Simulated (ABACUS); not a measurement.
# InTe (Fm-3m) in ABACUS: notebook

The runs below take InTe through equation of state, with PBE.

Everything below comes from runs of ABACUS 3.10.1. Logs are shortened: lines on timing, memory, paths and dates and some standing lists are left out, and cuts for length are marked.

### Step 1. The structure

The structure is cubic, space group Fm-3m (No. 225). The conventional cell has a = 6.160 Å, b = 6.160 Å, c = 6.160 Å, α = 90.00°, β = 90.00°, γ = 90.00°. Te (site symmetry m-3m) is surrounded by 6 In at 3.08 Å. In (site symmetry m-3m) has 6 Te at 3.08 Å as nearest neighbours.

### Step 2. Equation of state, PBE, 27.47 Å³/atom (volume scaled by 0.94)

INPUT reads:

```
INPUT_PARAMETERS
suffix              InTe
calculation         scf
basis_type          lcao
pseudo_dir          ./
orbital_dir         ./
symmetry            1
dft_functional      pbe
ecutwfc             100
pseudo_rcut         10
nspin               1
nbands              19
ks_solver           genelpa
smearing_method     fd
smearing_sigma      0.00367493
scf_thr             1e-07
scf_nmax            100
mixing_type         broyden
mixing_beta         0.7
cal_force           1
cal_stress          1
out_mul             1
```

STRU reads:

```
ATOMIC_SPECIES
Te 127.6000 Te.upf
In 114.8180 In.upf

NUMERICAL_ORBITAL
Te_confined-atom_8au_3s3p3d1f.orb
In_confined-atom_8au_3s3p3d1f.orb

LATTICE_CONSTANT
1.8897261246

LATTICE_VECTORS
0.0000000000 3.0171252148 3.0171252148
3.0171252148 0.0000000000 3.0171252148
3.0171252148 3.0171252148 0.0000000000

ATOMIC_POSITIONS
Direct

Te
0.0
1
0.5000000000 0.5000000000 0.5000000000 1 1 1

In
0.0
1
0.0000000000 0.0000000000 0.0000000000 1 1 1
```

KPT reads:

```
K_POINTS
0
Gamma
8 8 8 0 0 0
```

Potentials or basis: PseudoDojo NC SR 0.4.1 PBE standard, TZDP LCAO (the cutoffs set its grid).

Launch:

```console
OMP_NUM_THREADS=1 mpirun -np 4 abacus > log
```

running log:

```text
ABACUS v3.10.1

               Atomic-orbital Based Ab-initio Computation at UStc

 ------------------------------------------------------------------------------------

 READING GENERAL INFORMATION
                           global_out_dir = OUT.InTe/
                           global_in_card = INPUT
                               pseudo_dir = ./
                              orbital_dir = ./
                                    DSIZE = 4
                                    GSIZE = 1

 READING UNITCELL INFORMATION
                                    ntype = 2
                  lattice constant (Bohr) = 1.88973
              lattice constant (Angstrom) = 1

 READING ATOM TYPE 1
                               atom label = Te
                      L=0, number of zeta = 3
                      L=1, number of zeta = 3
                      L=2, number of zeta = 3
                      L=3, number of zeta = 1
             number of atom for this type = 1

 READING ATOM TYPE 2
                               atom label = In
                      L=0, number of zeta = 3
                      L=1, number of zeta = 3
                      L=2, number of zeta = 3
                      L=3, number of zeta = 1
             number of atom for this type = 1

                        TOTAL ATOM NUMBER = 2
DIRECT COORDINATES
    atom                   x                   y                   z     mag                  vx                  vy                  vz
taud_Te1            0.5000000000        0.5000000000        0.5000000000  0.0000        0.0000000000        0.0000000000        0.0000000000
taud_In1            0.0000000000        0.0000000000        0.0000000000  0.0000        0.0000000000        0.0000000000        0.0000000000

                          Volume (Bohr^3) = 370.686
                             Volume (A^3) = 54.93

 Lattice vectors: (Cartesian coordinate: in unit of a_0)
                   +0            +3.01713            +3.01713
             +3.01713                  +0            +3.01713
             +3.01713            +3.01713                  +0
 Reciprocal vectors: (Cartesian coordinate: in unit of 2 pi/a_0)
            -0.165721           +0.165721           +0.165721
            +0.165721           -0.165721           +0.165721
            +0.165721           +0.165721           -0.165721
 The esolver type has been set to : ksdft_lcao

                PAO radial cut off (Bohr) = 10

 Read in pseudopotential file is Te.upf
                     pseudopotential type = NC
          exchange-correlation functional = PBE
                 nonlocal core correction = 1
                        valence electrons = 16
                                     lmax = 2
                           number of zeta = 3
                     number of projectors = 6
                           L of projector = 0
[... 5 lines left out ...]
                PAO radial cut off (Bohr) = 10

 Read in pseudopotential file is In.upf
                     pseudopotential type = NC
          exchange-correlation functional = PBE
                 nonlocal core correction = 1
                        valence electrons = 13
                                     lmax = 2
                           number of zeta = 3
                     number of projectors = 6
                           L of projector = 0
                           L of projector = 0
                           L of projector = 1
                           L of projector = 1
                           L of projector = 2
                           L of projector = 2
     initial pseudo atomic orbital number = 18

 SETUP THE ELECTRONS NUMBER
            electron number of element Te = 16
      total electron number of element Te = 16
            electron number of element In = 13
      total electron number of element In = 13
            AUTOSET number of electrons:  = 29
                           occupied bands = 15
                                   NLOCAL = 68
                                   NBANDS = 19
                                   NBANDS = 19
                                   NLOCAL = 68

%%%%%%%%%%%%%%%%%%%%%%%%%%%%%%%%%%%%%%%%%%%%%%%%%%%%%%%%%%%%%%%%%%%%%%%%%%%%%%%%%%%%%%%%%%%%%%%%%%%%%%%%%%
 Warning: the number of valence electrons in pseudopotential > 6 for Te: [Kr] 4d10 5s2 5p4
 Warning: the number of valence electrons in pseudopotential > 3 for In: [Kr] 4d10 5s2 5p1
 Pseudopotentials with additional electrons can yield (more) accurate outcomes, but may be less efficient.
 If you're confident that your chosen pseudopotential is appropriate, you can safely ignore this warning.
%%%%%%%%%%%%%%%%%%%%%%%%%%%%%%%%%%%%%%%%%%%%%%%%%%%%%%%%%%%%%%%%%%%%%%%%%%%%%%%%%%%%%%%%%%%%%%%%%%%%%%%%%%

[... 64 lines left out ...]
                       right hand lattice = 1
(for reciprocal lattice: )
                             BRAVAIS TYPE = 2
                     BRAVAIS LATTICE NAME = 02. Cubic I (body-centered)
                                    ibrav = 2
                       right hand lattice = 1
(for k-lattice: )
                             BRAVAIS TYPE = 2
                     BRAVAIS LATTICE NAME = 02. Cubic I (body-centered)
                                    ibrav = 2
                       right hand lattice = 1
                        ROTATION MATRICES = 48
                               nkstot_ibz = 29
K-POINTS REDUCTION ACCORDING TO SYMMETRY
     IBZ    DIRECT_X    DIRECT_Y    DIRECT_Z  WEIGHT  ibz2bz
       1  0.00000000  0.00000000  0.00000000  0.0020       0
       2  0.12500000  0.12500000  0.12500000  0.0156       1
       3  0.25000000  0.25000000  0.25000000  0.0156       2
       4  0.37500000  0.37500000  0.37500000  0.0156       3
       5  0.50000000  0.50000000  0.50000000  0.0078       4
       6  0.12500000  0.12500000  0.00000000  0.0117       9
[... 21 lines left out ...]
      28 -0.12500000  0.50000000  0.37500000  0.0234     101
      29  0.50000000  0.25000000 -0.25000000  0.0117     166

                               nkstot now = 29
[... K-POINTS DIRECT COORDINATES: 29 rows ...]

           k-point number in this process = 29
       minimum distributed K point number = 29
[... stars of the k points ...]

[... K-POINTS CARTESIAN COORDINATES: 29 rows ...]

[... K-POINTS DIRECT COORDINATES: 29 rows ...]

 SETUP PLANE WAVES FOR WAVE FUNCTIONS
     energy cutoff for wavefunc (unit:Ry) = 100
              fft grid for wave functions = [ 54, 54, 54 ]
                    number of plane waves = 7799
                         number of sticks = 511

 PARALLEL PW FOR WAVE FUNCTIONS
     PROC   COLUMNS(POT)             PW
        1            128           1950
        2            128           1951
        3            128           1951
        4            127           1947
 --------------- sum -------------------
        4            511           7799

 SET NONLOCAL PSEUDOPOTENTIAL PROJECTORS
 SET NONLOCAL PSEUDOPOTENTIAL PROJECTORS
 max number of nonlocal projetors among all species is 6

 -------------------------------------------
 SELF-CONSISTENT
 -------------------------------------------

 SETUP SEARCHING RADIUS FOR PROGRAM TO SEARCH ADJACENT ATOMS
                  longest orb rcut (Bohr) = 8
   longest nonlocal projector rcut (Bohr) = 2.42
                     search radius (Bohr) = 20.8
              searching radius is (Bohr)) = 20.8
         searching radius unit is (Bohr)) = 1.89
                         PeriodicBoundary = 1
                        Radius(unit:lat0) = 11
                                   glayer = [ 5, 5, 5 ]
                             glayer_minus = [ 4, 4, 4 ]

Find the coordinate range of the input atom(unit:lat0).
                                  min_tau = [ -24.1, -24.1, -24.1 ]
                                  max_tau = [ 27.2, 27.2, 27.2 ]
                                BoxNumber = [ 9, 9, 9 ]

 SETUP EXTENDED REAL SPACE GRID FOR GRID INTEGRATION
                          real space grid = [ 54, 54, 54 ]
                 big cell numbers in grid = [ 27, 27, 27 ]
             meshcell numbers in big cell = [ 2, 2, 2 ]
                        extended fft grid = [ 33, 33, 33 ]
                dimension of extened grid = [ 94, 94, 94 ]
                            UnitCellTotal = 125
              Atom number in sub-FFT-grid = 2
    Local orbitals number in sub-FFT-grid = 68
                                ParaV.nnr = 72250
                                 init_chg = atomic

 LCAO ALGORITHM --------------- ION=   1  ELEC=   1--------------------------------

 Density error is 0.0224875697202
----------------------------------------------------------
     Energy           Rydberg                 eV
----------------------------------------------------------
 E_KohnSham     -342.6454919908      -4661.9310850877
 E_Harris       -342.8386261357      -4664.5588099379
 E_Fermi        0.8363033168         11.3784903651
----------------------------------------------------------
[... 69 lines left out ...]
 Density error is 1.87518444994e-08
----------------------------------------------------------
     Energy           Rydberg                 eV
----------------------------------------------------------
 E_KohnSham     -342.6495275087      -4661.9859911262
 E_KS(sigma->0) -342.6491539109      -4661.9809080666
 E_Harris       -342.6495277729      -4661.9859947201
 E_band         -17.9683037009       -244.4713137271
 E_one_elec     -120.5684244674      -1640.4175716393
 E_Hartree      78.0010983602        1061.2593879569
 E_xc           -89.4458085265       -1216.9726581773
 E_Ewald        -210.6356456793      -2865.8449831472
 E_entropy(-TS) -0.0007471957        -0.0101661193
 E_descf        0.0000000000         0.0000000000
 E_exx          0.0000000000         0.0000000000
 E_Fermi        0.8355464027         11.3681920195
----------------------------------------------------------

 charge density convergence is achieved
 final etot is -4661.9859911 eV
 EFERMI = 11.368192019 eV

 STATE ENERGY(eV) AND OCCUPATIONS    NSPIN == 1
 1/29 kpoint (Cartesian) = 0.0000 0.0000 0.0000 (1559 pws)
       1       -26.0059     0.00390625
       2       -26.0059     0.00390625
       3       -26.0008     0.00390625
       4       -26.0008     0.00390625
       5       -26.0008     0.00390625
       6       -3.67217     0.00390625
[... 104 lines left out ...]
       6       -3.69332      0.0234375
[... 11 lines left out ...]
      18        16.4515    1.64629e-46
      19        16.4515    1.64629e-46

[... levels at 23 further k points ...]

 correction force for each atom along direction 1 is 5.02618e-14
 correction force for each atom along direction 2 is -1.03501e-13
 correction force for each atom along direction 3 is 6.93026e-14
------------------------------------------------------------------------------------------
 TOTAL-FORCE (eV/Angstrom)
------------------------------------------------------------------------------------------
                       Te1         0.0000000000         0.0000000000         0.0000000000
                       In1         0.0000000000         0.0000000000         0.0000000000
------------------------------------------------------------------------------------------

----------------------------------------------------------------
 TOTAL-STRESS (KBAR)
----------------------------------------------------------------
        72.0840731597         0.0000000000         0.0000000000
        -0.0000000000        72.0840731597         0.0000000000
         0.0000000000         0.0000000000        72.0840731597
----------------------------------------------------------------
 TOTAL-PRESSURE: 72.084073 KBAR

 --------------------------------------------
 !FINAL_ETOT_IS -4661.9859911262428795 eV
 --------------------------------------------
```

Run time: 13 s. Hardware: 4 MPI ranks of AMD EPYC 7B13 (Zen 3), shared host; peak memory 0.6 GiB.

What came out:

```
Free energy            : -4661.9860 eV
Pressure               : 7.2 GPa
Band gap on the k mesh : none (metal or under the smearing width)
Mulliken charges       : Te -0.07; In +0.07 e
```

Caveat: the atomic orbitals were generated for these runs and aren't a published set; Mulliken charges move with the basis; the basis of atomic orbitals isn't converged, which shifts pressures, moduli and gaps.

### Step 3. Equation of state, PBE, 28.05 Å³/atom (volume scaled by 0.96)

INPUT is that of step 2.

Changes to STRU since step 2:

```diff
@@ -12,5 +12,5 @@
 LATTICE_VECTORS
-0.0000000000 3.0171252148 3.0171252148
-3.0171252148 0.0000000000 3.0171252148
-3.0171252148 3.0171252148 0.0000000000
+0.0000000000 3.0383732756 3.0383732756
+3.0383732756 0.0000000000 3.0383732756
+3.0383732756 3.0383732756 0.0000000000
```

KPT is that of step 2.

Potentials or basis: PseudoDojo NC SR 0.4.1 PBE standard, TZDP LCAO (the cutoffs set its grid).

Launch:

```console
OMP_NUM_THREADS=1 mpirun -np 4 abacus > log
```

It took 15 s on 4 MPI ranks of AMD EPYC 7B13 (Zen 3), shared host; peak memory 0.6 GiB.

Results (log left out):

```yaml
Free_energy: -4662.0332 eV
Pressure: 5.7 GPa
Band_gap_on_the_k_mesh: none (metal or under the smearing width)
Mulliken_charges: Te -0.07; In +0.07 e
```

Caveat: the atomic orbitals were generated for these runs and aren't a published set; Mulliken charges move with the basis; the basis of atomic orbitals isn't converged, which shifts pressures, moduli and gaps.

### Step 4. Equation of state, PBE, 28.63 Å³/atom (volume scaled by 0.98)

INPUT is that of step 3.

Changes to STRU since step 3:

```diff
@@ -12,5 +12,5 @@
 LATTICE_VECTORS
-0.0000000000 3.0383732756 3.0383732756
-3.0383732756 0.0000000000 3.0383732756
-3.0383732756 3.0383732756 0.0000000000
+0.0000000000 3.0593282362 3.0593282362
+3.0593282362 0.0000000000 3.0593282362
+3.0593282362 3.0593282362 0.0000000000
```

KPT is that of step 3.

Launch:

```console
OMP_NUM_THREADS=1 mpirun -np 4 abacus > log
```

Wall time 16 s (4 MPI ranks of AMD EPYC 7B13 (Zen 3), shared host); peak memory 0.56 GiB.

It converged, with:

* Free energy: -4662.0702 eV
* Pressure: 4.4 GPa
* Band gap on the k mesh: none (metal or under the smearing width)
* Mulliken charges: Te -0.08; In +0.08 e

Caveat: the atomic orbitals were generated for these runs and aren't a published set; Mulliken charges move with the basis; the basis of atomic orbitals isn't converged, which shifts pressures, moduli and gaps.

### Step 5. Equation of state, PBE, 29.22 Å³/atom

INPUT is that of step 4.

Changes to STRU since step 4:

```diff
@@ -12,5 +12,5 @@
 LATTICE_VECTORS
-0.0000000000 3.0593282362 3.0593282362
-3.0593282362 0.0000000000 3.0593282362
-3.0593282362 3.0593282362 0.0000000000
+0.0000000000 3.0800000000 3.0800000000
+3.0800000000 0.0000000000 3.0800000000
+3.0800000000 3.0800000000 0.0000000000
```

KPT is that of step 4.

Launch:

```console
OMP_NUM_THREADS=1 mpirun -np 4 abacus > log
```

It took 15 s on 4 MPI ranks of AMD EPYC 7B13 (Zen 3), shared host; peak memory 0.56 GiB.

The run converged. Its results:

| Property | Result |
| --- | --- |
| Free energy | -4662.0979 eV |
| Pressure | 3.3 GPa |
| Band gap on the k mesh | none (metal or under the smearing width) |
| Mulliken charges | Te -0.09; In +0.09 e |

Caveat: the atomic orbitals were generated for these runs and aren't a published set; Mulliken charges move with the basis; the basis of atomic orbitals isn't converged, which shifts pressures, moduli and gaps.

### Step 6. Equation of state, PBE, 29.80 Å³/atom (volume scaled by 1.02)

INPUT is that of step 5.

Changes to STRU since step 5:

```diff
@@ -12,5 +12,5 @@
 LATTICE_VECTORS
-0.0000000000 3.0800000000 3.0800000000
-3.0800000000 0.0000000000 3.0800000000
-3.0800000000 3.0800000000 0.0000000000
+0.0000000000 3.1003979454 3.1003979454
+3.1003979454 0.0000000000 3.1003979454
+3.1003979454 3.1003979454 0.0000000000
```

KPT is that of step 5.

Potentials or basis: PseudoDojo NC SR 0.4.1 PBE standard, TZDP LCAO (the cutoffs set its grid).

Launch:

```console
OMP_NUM_THREADS=1 mpirun -np 4 abacus > log
```

Wall time 15 s (4 MPI ranks of AMD EPYC 7B13 (Zen 3), shared host); peak memory 0.56 GiB.

Results (log left out):

- Free energy: -4662.1178 eV
- Pressure: 2.2 GPa
- Band gap on the k mesh: none (metal or under the smearing width)
- Mulliken charges: Te -0.10; In +0.10 e

Caveat: the atomic orbitals were generated for these runs and aren't a published set; Mulliken charges move with the basis; the basis of atomic orbitals isn't converged, which shifts pressures, moduli and gaps.

### Step 7. Equation of state, PBE, 30.39 Å³/atom (volume scaled by 1.04)

INPUT is that of step 6.

Changes to STRU since step 6:

```diff
@@ -12,5 +12,5 @@
 LATTICE_VECTORS
-0.0000000000 3.1003979454 3.1003979454
-3.1003979454 0.0000000000 3.1003979454
-3.1003979454 3.1003979454 0.0000000000
+0.0000000000 3.1205309638 3.1205309638
+3.1205309638 0.0000000000 3.1205309638
+3.1205309638 3.1205309638 0.0000000000
```

KPT is that of step 6.

Launch:

```console
OMP_NUM_THREADS=1 mpirun -np 4 abacus > log
```

It took 14 s on 4 MPI ranks of AMD EPYC 7B13 (Zen 3), shared host; peak memory 0.56 GiB.

The run converged. Its results:

```yaml
Free_energy: -4662.1307 eV
Pressure: 1.3 GPa
Band_gap_on_the_k_mesh: none (metal or under the smearing width)
Mulliken_charges: Te -0.11; In +0.11 e
```

Caveat: the atomic orbitals were generated for these runs and aren't a published set; Mulliken charges move with the basis; the basis of atomic orbitals isn't converged, which shifts pressures, moduli and gaps.

### Step 8. Equation of state, PBE, 30.97 Å³/atom (volume scaled by 1.06)

INPUT is that of step 7.

Changes to STRU since step 7:

```diff
@@ -12,5 +12,5 @@
 LATTICE_VECTORS
-0.0000000000 3.1205309638 3.1205309638
-3.1205309638 0.0000000000 3.1205309638
-3.1205309638 3.1205309638 0.0000000000
+0.0000000000 3.1404074931 3.1404074931
+3.1404074931 0.0000000000 3.1404074931
+3.1404074931 3.1404074931 0.0000000000
```

KPT is that of step 7.

Launch:

```console
OMP_NUM_THREADS=1 mpirun -np 4 abacus > log
```

Run time: 13 s. Hardware: 4 MPI ranks of AMD EPYC 7B13 (Zen 3), shared host; peak memory 0.6 GiB.

The run converged. Its results:

```yaml
Free_energy: -4662.1369 eV
Pressure: 0.4 GPa
Band_gap_on_the_k_mesh: none (metal or under the smearing width)
Mulliken_charges: Te -0.12; In +0.12 e
```

Caveat: the atomic orbitals were generated for these runs and aren't a published set; Mulliken charges move with the basis; the basis of atomic orbitals isn't converged, which shifts pressures, moduli and gaps.

### Step 9. Equation of state, PBE

Potentials or basis: PseudoDojo NC SR 0.4.1 PBE standard, TZDP LCAO (the cutoffs set its grid).

This step only gathers the single runs of the series.

Results:

```
Equilibrium volume : 31.34 Å³/atom (rough: see the caveat)
Bulk modulus       : 39 GPa (rough)
```

Energy against volume, from the lowest point:
| volume (Å³/atom) | energy (meV/atom) |
| --- | --- |
| 27.465 | 75.44 |
| 28.049 | 51.86 |
| 28.634 | 33.35 |
| 29.218 | 19.48 |
| 29.802 | 9.55 |
| 30.387 | 3.07 |
| 30.971 | 0.00 |

Caveat: the atomic orbitals were generated for these runs and aren't a published set; the minimum lies near or beyond the end of the volumes run; the basis of atomic orbitals isn't converged, which shifts pressures, moduli and gaps. The run has no spin-orbit coupling, so splittings on Te are missing.
